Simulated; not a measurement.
The system is Ta2O5.

```
CELL_PARAMETERS angstrom
3.67700 0.00000 0.00000
0.00000 3.89700 0.00000
0.00000 0.00000 6.21700
ATOMIC_POSITIONS crystal
Ta 0.00000 0.00000 0.00000
Ta 0.50000 0.00000 0.50000
O 0.00000 0.50000 0.00000
O 0.50000 0.00000 0.00000
O 0.50000 0.50000 0.50000
O 0.00000 0.00000 0.68100
O 0.00000 0.00000 0.31900
```

A run of the program on this cell left the log below. Logs are shortened: lines on timing, memory, paths and dates and some standing lists are left out, and cuts for length are marked.

```text
Warning: RAYON_NUM_THREADS=4 ignored (pool sized by the plan → 4); use --threads N
scf.n_extra_bands = 17 over 28 filled bands (N_el = 56.0): the run solves 45 bands
Engine: dft, aarch64-unknown-linux-gnu
Pseudopotentials: kind: paw
Pseudopotential: Ta, paw, valence charge 13, recommended cutoff 420 eV (normal), Ta.paw
Pseudopotential: O, paw, valence charge 6, recommended cutoff 420 eV (normal), O.paw
Functional definition: PBEsol
  exchange = pbesol_x
  correlation = pbesol_c
Crystal: 7 atoms, lattice volume = 89.085 Å³
Basis set: ecut = 420 eV, 1749 PW (Γ), exchange–correlation on 50×54×90 points (8 copies of the dense FFT grid, shifted against one another)
Bands: 45, of which v1, the nominal top of the filled ones, is band 28 counted from 1 (27 counted from 0)
Symmetry: 8 space group operations
Space group: Pmmm (ITA 47), of the structure as read, at distance tolerance 4.5e-5 Å
k-points: 48 of 245
Non-local potential: Ta, projectors of the file, l = 0: 3, l = 1: 2, l = 2: 2, l = 3: 1
Non-local potential: O, projectors of the file, l = 0: 2, l = 1: 2, l = 2: 1
PAW form: soft (Blöchl's): semilocal exchange-correlation on the pseudo side does not see the compensation charge
PAW frozen core: Ta, regenerated for the run's functional, and the local potential with it (the file was generated under x = pbe(κ = 0.804, μ = 0.2195149727645171), c = pbe(β = 0.06672455060314922))
PAW frozen core: O, regenerated for the run's functional, and the local potential with it (the file was generated under x = pbe(κ = 0.804, μ = 0.2195149727645171), c = pbe(β = 0.06672455060314922))
[... 23 lines left out ...]
Entropy (-TS):   -0.001557 eV (-0.222 meV/atom)
Fermi energy:    9.212043 eV
--- Per-component energies (eV) ---
  E_band       = -481.281127
  E_kinetic    = 1598.887482
  E_local      = -3737.314501  (includes V_loc(G=0)·N_el)
  E_nonlocal   = 275.337647
  E_hartree    = 1330.364792
  E_xc         = -794.057377
  E_vxc        = -869.412357  (∫ρ·V_xc dr)
  E_paw        = -17307.539533  (= ΣΔE_a)
  E_vpaw       = -409.525054  (= ΣTr[D̂ρ^β])
  E_aug_tail   = 0.012568  (compensation charges beyond the density's cutoff)
  E_ewald      = -3788.469389
  E_core_change = 0.603732  (= ΣΔE_core)
  E_smearing   = -0.001557  (= −TS)
  E_closure    = -0.000000  (closes the sum)
  Σ components = -22422.176136   (vs F -22422.176136, Δ=0.00e0)
--- Forces (eV/Å), atoms counted from 1 ---
  atom   1  Ta     0.00000000     0.00000000     0.00000000
  atom   2  Ta     0.00000000     0.00000000    -0.00000000
  atom   3  O      0.00000000     0.00000000     0.00000000
  atom   4  O     -0.00000000     0.00000000    -0.00000000
  atom   5  O      0.00000000     0.00000000    -0.00000000
  atom   6  O     -0.00000000     0.00000000    -0.82866593
  atom   7  O      0.00000000     0.00000000     0.82866593
  max |Σ_I F_I| component: 9.79e-29 eV/Å
--- Stress (GPa, compression-positive) ---
        2.847927       0.000000       0.000000
        0.000000      -6.683609      -0.000000
        0.000000      -0.000000      11.715996
  P = ⅓ Tr σ = 2.6268 GPa (26.268 kbar)
--- Band table (eV; the first three rows and the last of 48) ---
  k-point 0: bands = ["-60.9800", "-58.3144", "-27.5602", "-27.2841", "-27.1840", "-25.2492", "-25.1543", "-24.8124", "-10.2896", "-9.6830", "-9.4896", "-8.0794", "-7.8019", "1.7297", "2.8539", "5.0080", "5.1778", "5.1883", "5.5593", "6.1818", "6.2644", "6.6876", "6.8591", "7.1704", "7.5192", "8.1928", "8.2712", "8.4551", "9.4172", "9.8352", "10.2266", "11.2386", "11.4269", "12.7487", "14.0959", "14.9045", "15.7167", "16.9572", "17.8903", "18.2538", "19.4979", "20.5362", "22.9209", "23.1450", "24.0725"]
  k-point 1: bands = ["-60.9800", "-58.3144", "-27.5593", "-27.2841", "-27.1839", "-25.2493", "-25.1562", "-24.8124", "-10.1858", "-9.7005", "-9.4549", "-8.2798", "-7.7911", "2.1105", "2.9285", "4.8934", "5.1113", "5.1909", "5.6131", "6.0519", "6.3080", "6.6700", "6.8321", "7.0848", "7.1232", "7.9659", "8.2613", "8.4536", "9.7361", "9.8412", "10.3239", "11.4170", "11.4998", "12.6173", "14.4339", "15.0089", "15.5202", "16.8172", "17.3595", "18.4131", "20.0828", "20.5887", "22.7347", "22.9052", "24.1952"]
  k-point 2: bands = ["-60.9800", "-58.3144", "-27.5578", "-27.2841", "-27.1838", "-25.2495", "-25.1593", "-24.8124", "-9.9633", "-9.7630", "-9.3383", "-8.6687", "-7.7850", "2.9211", "3.0707", "4.6829", "5.0302", "5.2013", "5.6716", "5.8467", "6.0605", "6.3866", "6.6415", "6.7815", "7.0656", "7.8296", "8.2466", "8.4513", "9.8509", "10.2464", "10.5009", "11.4008", "11.9560", "12.3853", "14.7553", "15.1550", "15.4095", "16.1676", "17.1586", "18.5618", "20.7316", "20.9236", "22.2717", "22.8135", "23.1648"]
  k-point 47: bands = ["-60.9778", "-58.3126", "-27.5368", "-27.3759", "-27.2954", "-25.4827", "-25.1376", "-24.9092", "-9.1566", "-8.7330", "-8.2970", "-7.5125", "-6.4361", "1.7671", "2.0296", "2.0501", "2.9411", "3.4780", "3.7435", "4.0788", "4.6190", "4.7767", "5.4694", "5.7538", "5.8371", "6.7314", "8.1503", "9.0182", "10.0085", "12.3024", "12.4106", "13.0943", "14.5447", "15.0264", "16.3610", "16.7730", "17.6955", "18.1672", "19.7198", "20.1902", "20.8173", "21.1444", "21.8771", "22.3800", "23.4762"]
```

What input gives this log?

Band structure with PBEsol, no spin polarisation. The files as run (others can give the same):

input.yaml
```yaml
crystal:
  lattice:
    - [3.677, 0.0, 0.0]
    - [0.0, 3.897, 0.0]
    - [0.0, 0.0, 6.217]
  atoms:
    - { symbol: Ta, position: [0.0, 0.0, 0.0] }
    - { symbol: Ta, position: [0.5, 0.0, 0.5] }
    - { symbol: O, position: [0.0, 0.5, 0.0] }
    - { symbol: O, position: [0.5, 0.0, 0.0] }
    - { symbol: O, position: [0.5, 0.5, 0.5] }
    - { symbol: O, position: [0.0, 0.0, 0.681] }
    - { symbol: O, position: [0.0, 0.0, 0.319] }
hamiltonian:
  xc: pbesol
  pseudopotentials: { kind: paw }
kpoints:
  mp_grid: { grid: [7, 7, 5] }
  band_path:
    path:
      - [[0.0, 0.0, 0.0], [0.5, 0.0, 0.0], [0.5, 0.5, 0.0], [0.0, 0.5, 0.0], [0.0, 0.0, 0.0], [0.0, 0.0, 0.5], [0.5, 0.0, 0.5], [0.5, 0.5, 0.5], [0.0, 0.5, 0.5], [0.0, 0.0, 0.5]]
      - [[0.0, 0.5, 0.0], [0.0, 0.5, 0.5]]
      - [[0.5, 0.0, 0.5], [0.5, 0.0, 0.0]]
      - [[0.5, 0.5, 0.0], [0.5, 0.5, 0.5]]
    npoints: 10
scf:
  occupations: { method: fermi_dirac, width: 0.05 }
  n_extra_bands: 17
output:
  forces: true
  stress: true
  eigenvalues: true
  fatbands: false
```

Potentials or basis: built-in PAW.
Launch:
```bash
$ dft run input.yaml --threads 4 --pin off --max-ram 11264MiB --backend cpu --events-out ev --progress --plain --runs-dir out
```

Caveat: the k mesh misses the band edges, so the gap on the mesh is wider than the one along the path; the pressure holds a Pulay correction of +0.7 GPa for the finite cutoff; spin-orbit coupling is left out, which moves the levels of the heavy elements; the PAW data sets come from PBE, with cores solved anew for the run's functional, which leaves a small shift of forces and pressure.

Time and hardware: the PBEsol band structure behind this (7 atoms in its input) took 7.8 s of wall time on 4 threads of Arm Neoverse V1, with a peak memory of 0.51 GiB. The host was shared with other jobs. The program was a development build.
